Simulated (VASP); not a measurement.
# TiCo3 (Pm-3m) in VASP: notebook

One crystal, TiCo3, is run at these levels: PBE; tasks: relaxation of the atoms.

All numbers are computed with VASP 6.6.1; they aren't measurements. Logs are shortened: lines on timing, memory, paths and dates and some standing lists are left out, and cuts for length are marked.

### Step 1. The undisturbed crystal

Symmetry: Pm-3m, No. 221, cubic system. Conventional cell: a = 3.571 Å, b = 3.571 Å, c = 3.571 Å, α = 90.00°, β = 90.00°, γ = 90.00°. Co (site symmetry 4/mmm) has 8 Co at 2.53 Å and 4 Ti at 2.53 Å as nearest neighbours. Ti (site symmetry m-3m) has 12 Co at 2.53 Å as nearest neighbours.

### Step 2. Relaxation of the atoms, PBE, collinear spin, ferromagnetic start, 11.38 Å³/atom (strain = -0.04)

Contents of INCAR:

```
PREC = Accurate
ENCUT = 520
EDIFF = 1E-6
ISMEAR = -1
SIGMA = 0.05
LREAL = F
LASPH = T
NELM = 100
ALGO = Normal
ISIF = 2
LWAVE = F
LCHARG = F
ISPIN = 2
MAGMOM = 2 2 2 1
LORBIT = 11
LMAXMIX = 4
GGA = PE
IBRION = 2
NSW = 40
EDIFFG = -0.005
```

Contents of KPOINTS:

```
Automatic mesh
0
Gamma
  6 6 6
```

Contents of POSCAR:

```
TiCo3
1.0
    3.5710000000     -0.0714200000      0.0000000000
   -0.0714200000      3.5710000000      0.0000000000
    0.0000000000      0.0000000000      3.5710000000
Co Ti
3 1
Direct
    0.5000000000      0.5000000000      0.0000000000
    0.5000000000      0.0000000000      0.5000000000
    0.0000000000      0.5000000000      0.5000000000
    0.0000000000      0.0000000000      0.0000000000
```

Potentials or basis: VASP PAW PBE potentials, release 64 (Co, Ti_sv).

On the command line:

```bash
> cat potpaw_PBE.64/Co/POTCAR potpaw_PBE.64/Ti_sv/POTCAR > POTCAR
> mpirun -np 1 vasp_std > vasp.out
```

OUTCAR:

```text
PREC = Accurate
   ENCUT = 520
   EDIFF = 1E-6
   ISMEAR = -1
   LREAL = F
   LASPH = T
   NELM = 100
   ISIF = 2
   ISPIN = 2
   LORBIT = 11
   GGA = PE
   IBRION = 2
   NSW = 40
   EDIFFG = -0.005

 ion  position               nearest neighbor table
   1  0.500  0.500  0.000-   4 2.47   4 2.47   2 2.53   2 2.53   3 2.53   2 2.53   2 2.53   3 2.53
                             3 2.53   3 2.53   4 2.58   4 2.58
   2  0.500  0.000  0.500-   3 2.47   3 2.47   4 2.53   1 2.53   4 2.53   1 2.53   1 2.53   4 2.53
                             4 2.53   1 2.53   3 2.58   3 2.58
   3  0.000  0.500  0.500-   2 2.47   2 2.47   4 2.53   1 2.53   4 2.53   4 2.53   4 2.53   1 2.53
                             1 2.53   1 2.53   2 2.58   2 2.58
   4  0.000  0.000  0.000-   1 2.47   1 2.47   3 2.53   2 2.53   3 2.53   3 2.53   3 2.53   2 2.53
                             2 2.53   2 2.53   1 2.58   1 2.58

  LATTYP: Found a base centered orthorhombic cell.
 ALAT       =     4.9491534986
 B/A-ratio  =     1.0408163265
 C/A-ratio  =     0.7215375318

  Lattice vectors:

 A1 = (   3.5710000000,  -0.0714200000,   0.0000000000)
 A2 = (  -0.0714200000,   3.5710000000,   0.0000000000)
 A3 = (   0.0000000000,   0.0000000000,   3.5710000000)

Analysis of symmetry for initial positions (statically):
=====================================================================
 Subroutine PRICEL returns:
 Original cell was already a primitive cell.

 Routine SETGRP: Setting up the symmetry group for a
 base centered orthorhombic supercell.

 Subroutine GETGRP returns: Found  8 space group operations
 (whereof  8 operations were pure point group operations)
 out of a pool of  8 trial point group operations.

The static configuration has the point symmetry D_2h.

Analysis of symmetry for dynamics (positions and initial velocities):
=====================================================================
 Subroutine PRICEL returns:
 Original cell was already a primitive cell.

 Routine SETGRP: Setting up the symmetry group for a
 base centered orthorhombic supercell.

 Subroutine GETGRP returns: Found  8 space group operations
 (whereof  8 operations were pure point group operations)
 out of a pool of  8 trial point group operations.

The dynamic configuration has the point symmetry D_2h.

Analysis of structural, dynamic, and magnetic symmetry:
=====================================================================
 Subroutine PRICEL returns:
 Original cell was already a primitive cell.

 Routine SETGRP: Setting up the symmetry group for a
 base centered orthorhombic supercell.

 Subroutine GETGRP returns: Found  8 space group operations
 (whereof  8 operations were pure point group operations)
 out of a pool of  8 trial point group operations.

The overall configuration has the point symmetry D_2h.

 Subroutine INISYM returns: Found  8 space group operations
 (whereof  8 operations are pure point group operations),
 and found     1 'primitive' translations

----------------------------------------------------------------------------------------

                                     Primitive cell

  volume of cell :      45.5193

  direct lattice vectors                    reciprocal lattice vectors
     3.571000000 -0.071420000  0.000000000     0.280145662  0.005602913  0.000000000
    -0.071420000  3.571000000  0.000000000     0.005602913  0.280145662  0.000000000
     0.000000000  0.000000000  3.571000000     0.000000000  0.000000000  0.280033604

  length of vectors
     3.571714129  3.571714129  3.571000000     0.280201686  0.280201686  0.280033604

  position of ions in fractional coordinates (direct lattice)
     0.500000000  0.500000000  0.000000000
     0.500000000  0.000000000  0.500000000
     0.000000000  0.500000000  0.500000000
     0.000000000  0.000000000  0.000000000

  ion indices of the primitive-cell ions
   primitive index   ion index
                 1           1
                 2           2
                 3           3
                 4           4

----------------------------------------------------------------------------------------

 KPOINTS: Automatic mesh

Automatic generation of k-mesh.
 Grid dimensions read from file:
 generate k-points for:    6    6    6

 Generating k-lattice:

  Cartesian coordinates                     Fractional coordinates (reciprocal lattice)
     0.046690944  0.000933819  0.000000000     0.166666667  0.000000000  0.000000000
     0.000933819  0.046690944  0.000000000     0.000000000  0.166666667  0.000000000
     0.000000000  0.000000000  0.046672267     0.000000000  0.000000000  0.166666667

  Length of vectors
     0.046700281  0.046700281  0.046672267

  Shift w.r.t. Gamma in fractional coordinates (k-lattice)
     0.000000000  0.000000000  0.000000000

 Subroutine IBZKPT returns following result:
 ===========================================

 Found     52 irreducible k-points:

 Following reciprocal coordinates:
            Coordinates               Weight
  0.000000  0.000000  0.000000      1.000000
  0.166667  0.000000  0.000000      4.000000
  0.333333 -0.000000  0.000000      4.000000
  0.500000  0.000000  0.000000      2.000000
  0.166667  0.166667  0.000000      2.000000
  0.333333  0.166667  0.000000      4.000000
[... 16 lines left out ...]
  0.333333  0.333333  0.166667      4.000000
  0.500000  0.333333  0.166667      8.000000
 [... further k-points ...]
   k-points           NKPTS =     52   k-points in BZ     NKDIM =     52   number of bands    NBANDS=     27
   number of dos      NEDOS =    301   number of ions     NIONS =      4
   total plane-waves  NPLWV =  21952
   dimension x,y,z NGX =    28 NGY =   28 NGZ =   28
   dimension x,y,z NGXF=    56 NGYF=   56 NGZF=   56
   ions per type =               3   1
   NGX,Y,Z   is equivalent  to a cutoff of  13.03, 13.03, 13.04 a.u.
   NGXF,Y,Z  is equivalent  to a cutoff of  26.07, 26.07, 26.07 a.u.
 SYSTEM =  unknown system
   PREC   = accura    normal or accurate (medium, high low for compatibility)
   ISTART =      0    job   : 0-new  1-cont  2-samecut
   ICHARG =      2    charge: 1-file 2-atom 10-const
   ISPIN  =      2    spin polarized calculation?
   LNONCOLLINEAR =      F non collinear calculations
   LSORBIT =      F    spin-orbit coupling
   LASPH  =      T    aspherical Exc in radial PAW
   ENCUT  =  520.0 eV  38.22 Ry    6.18 a.u.   6.64  6.64  6.64*2*pi/ulx,y,z
   NELM   =    100;   NELMIN=  2; NELMDL= -5     # of ELM steps
   EDIFF  = 0.1E-05   stopping-criterion for ELM
   LREAL  =      F    real-space projection
   EDIFFG = -.5E-02   stopping-criterion for IOM
   NSW    =     40    number of steps for IOM
   IBRION =      2    ionic relax: 0-MD 1-quasi-New 2-CG
   NFREE  =      1    steps in history (QN), initial steepest desc. (CG)
   ISIF   =      2    stress and relaxation
   ISYM   =      2    0-nonsym 1-usesym 2-fastsym
   POTIM  = 0.5000    time-step for ionic-motion
   TEBEG  =    0.0;   TEEND  =   0.0 temperature during run
   PSTRESS=    0.0 pullay stress
   NELECT =      39.0000    total number of electrons
   NUPDOWN=      -1.0000    fix difference up-down
   EMIN   =  10.00;   EMAX   =-10.00  energy-range for DOS
   EFERMI =   0.00;   METHOD = LEGACY
   ISMEAR =    -1;   SIGMA  =   0.05  broadening in eV -4-tet -1-fermi 0-gaus
   EFERMI_NEDOS =   21; number of points for ismear=-14 and -15
   IALGO  =     38    algorithm
   IMIX   =      4    mixing-type and parameters
     AMIX     =   0.40;   BMIX     =  1.00
     AMIX_MAG =   1.60;   BMIX_MAG =  1.00
  volume/ion in A,a.u.               =      11.38        76.79
  Fermi-wavevector in a.u.,A,eV,Ry     =   1.554883  2.938303 32.894285  2.417662
  Thomas-Fermi vector in A             =   2.658905
   LORBIT       =     11    0 simple, 1 ext, 2 COOP (PROOUT), +10 PAW based schemes
   GGA     = PE    functional components
   LHFCALC =     F    Hartree Fock is set to
   AEXX    =    0.0000 exact exchange contribution
   IVDW    =     0    specifies the selected vdW correction
   LEPSILON=     F    determine dielectric tensor
   LRPA    =     F    only Hartree local field effects (RPA)
 conjugate gradient relaxation of ions
 spin polarized calculation
  energy-cutoff  :      520.00
  volume of cell :       45.52
 maximum number of plane-waves:      1251
 NGX is ok and might be reduce to    28
   NGX = 13   NGY = 13   NGZ = 13

 number of electron      39.0000025 magnetization       2.6581301

 Free energy of the ion-electron system (eV)
  ---------------------------------------------------
  ext. energy  EPLUGINS =         0.00000000
  ---------------------------------------------------
  free energy    TOTEN  =       -29.97661272 eV

  energy without entropy =      -29.94001815  energy(sigma->0) =      -29.95831543

 E-fermi :  10.4926     XC(G=0): -13.2857

 val. band max:       10.4896490110   @ k =   0.5000   0.0000   0.3333
 cond. band min:      10.4951422494   @ k =   0.3333  -0.0000   0.5000
 fundamental gap:      0.0054932384
 Fermi energy:        10.4925883275

 spin component 1

 k-point     1 :       0.0000    0.0000    0.0000
  band No.  band energies     occupation
      1     -45.8785      1.00000
      2     -22.1360      1.00000
      3     -22.1306      1.00000
      4     -22.1267      1.00000
      5       2.3589      1.00000
      6       5.8190      1.00000
[... 19 lines left out ...]
     26      13.8634      0.00000
     27      13.8854      0.00000

 k-point     2 :       0.1667    0.0000    0.0000
  band No.  band energies     occupation
      1     -45.8774      1.00000
      2     -22.1493      1.00000
      3     -22.1313      1.00000
      4     -22.1307      1.00000
      5       2.7311      1.00000
      6       5.9527      1.00000
[... 652 lines left out ...]
 k-point    24 :       0.5000    0.3333    0.1667
  band No.  band energies     occupation
      1     -45.8711      1.00000
      2     -22.1856      1.00000
      3     -22.1698      1.00000
      4     -22.1446      1.00000
      5       5.8752      1.00000
      6       6.2778      1.00000
[... 19 lines left out ...]
     26      13.3231      0.00000
     27      15.2029      0.00000

 [... further k-points ...]

 spin component 2

 k-point     1 :       0.0000    0.0000    0.0000
  band No.  band energies     occupation
      1     -46.2145      1.00000
      2     -22.4748      1.00000
      3     -22.4718      1.00000
      4     -22.4685      1.00000
      5       2.3257      1.00000
      6       6.2948      1.00000
[... 19 lines left out ...]
     26      13.8391      0.00000
     27      13.8596      0.00000

 k-point     2 :       0.1667    0.0000    0.0000
  band No.  band energies     occupation
      1     -46.2133      1.00000
      2     -22.4888      1.00000
      3     -22.4725      1.00000
      4     -22.4717      1.00000
      5       2.6997      1.00000
      6       6.4199      1.00000
[... 652 lines left out ...]
 k-point    24 :       0.5000    0.3333    0.1667
  band No.  band energies     occupation
      1     -46.2071      1.00000
      2     -22.5251      1.00000
      3     -22.5103      1.00000
      4     -22.4857      1.00000
      5       6.0470      1.00000
      6       6.4576      1.00000
[... 19 lines left out ...]
     26      13.1866      0.00000
     27      15.3649      0.00000

 [... further k-points ...]

------------------------ aborting loop because EDIFF is reached ----------------------------------------

  FORCE on cell =-STRESS in cart. coord.  units (eV):
  Direction    XX          YY          ZZ          XY          YZ          ZX
  --------------------------------------------------------------------------------------
  -------------------------------------------------------------------------------------
  Total        1.6049391      1.6049391      1.5575831      1.5619005      0.0000000      0.0000000
  in kB       56.4902311     56.4902311     54.8234042     54.9753673      0.0000000      0.0000000
  external PRESSURE =      55.9346221 kB  Pullay stress =       0.0000000 kB

 VOLUME and BASIS-vectors are now :
 -----------------------------------------------------------------------------
  energy-cutoff  :      520.00
  volume of cell :       45.52
      direct lattice vectors                 reciprocal lattice vectors
     3.571000000 -0.071420000  0.000000000     0.280145662  0.005602913  0.000000000
    -0.071420000  3.571000000  0.000000000     0.005602913  0.280145662  0.000000000
     0.000000000  0.000000000  3.571000000     0.000000000  0.000000000  0.280033604

 POSITION                                       TOTAL-FORCE (eV/Angst)
 -----------------------------------------------------------------------------------
      1.74979      1.74979      0.00000         0.000000      0.000000      0.000000
      1.78550     -0.03571      1.78550        -0.000000      0.000000      0.000000
     -0.03571      1.78550      1.78550        -0.000000      0.000000      0.000000
      0.00000      0.00000      0.00000        -0.000000      0.000000      0.000000
 -----------------------------------------------------------------------------------
    total drift:                                0.000000      0.000000      0.000000

  FREE ENERGIE OF THE ION-ELECTRON SYSTEM (eV)
  ---------------------------------------------------
  free  energy   TOTEN  =       -29.9766127172 eV

  energy  without entropy=      -29.9400181494  energy(sigma->0) =      -29.95831543

 reached required accuracy - stopping structural energy minimisation

 total charge

# of ion       s       p       d       tot
------------------------------------------
    1        0.515   0.523   7.325   8.363
    2        0.515   0.524   7.322   8.362
    3        0.515   0.524   7.322   8.362
    4        2.272   6.202   1.959  10.432
--------------------------------------------------
tot          3.818   7.773  23.927  35.518

 magnetization (x)

# of ion       s       p       d       tot
------------------------------------------
    1       -0.005  -0.022   1.061   1.035
    2       -0.005  -0.022   1.080   1.054
    3       -0.005  -0.022   1.080   1.054
    4       -0.008  -0.028  -0.350  -0.386
--------------------------------------------------
tot         -0.022  -0.093   2.871   2.756
```

Run time: 2.6 min. Hardware: 1 thread of Intel Xeon 6975P-C (Granite Rapids), shared host; peak memory 0.24 GiB.

What came out:

* Free energy: -29.9766 eV
* Pressure after relaxing: 5.6 GPa
* Band gap on the k mesh: none (metal or under the smearing width)
* Net moment: 2.66 μB per cell
* Site moments: Co +1.03, +1.05; Ti -0.39 μB
* Valence electrons inside the program's atomic spheres: Co 8.36; Ti 10.43

Caveat: the relaxation stopped at its first step, so nothing moved.

### Step 3. Relaxation of the atoms, PBE, collinear spin, ferromagnetic start, 11.38 Å³/atom (strain = -0.02)

INCAR is that of step 2.

KPOINTS is that of step 2.

POSCAR, as its differences from that of step 2:

```diff
@@ -2,4 +2,4 @@
 1.0
-    3.5710000000     -0.0714200000      0.0000000000
-   -0.0714200000      3.5710000000      0.0000000000
+    3.5710000000     -0.0357100000      0.0000000000
+   -0.0357100000      3.5710000000      0.0000000000
     0.0000000000      0.0000000000      3.5710000000
```

Potentials or basis: VASP PAW PBE potentials, release 64 (Co, Ti_sv).

On the command line:

```bash
> cat potpaw_PBE.64/Co/POTCAR potpaw_PBE.64/Ti_sv/POTCAR > POTCAR
> mpirun -np 1 vasp_std > vasp.out
```

It took 3.1 min on 1 thread of Intel Xeon 6975P-C (Granite Rapids), shared host; peak memory 0.24 GiB.

Results (log left out):

| Quantity | Value |
| --- | --- |
| Free energy | -29.9512 eV |
| Pressure after relaxing | 0.6 GPa |
| Band gap on the k mesh | none (metal or under the smearing width) |
| Net moment | 0.00 μB per cell |
| Valence electrons inside the program's atomic spheres | Co 8.37, 8.36; Ti 10.42 |

Caveat: the starting moments collapsed, and a magnetic state may lie lower; the relaxation stopped at its first step, so nothing moved.
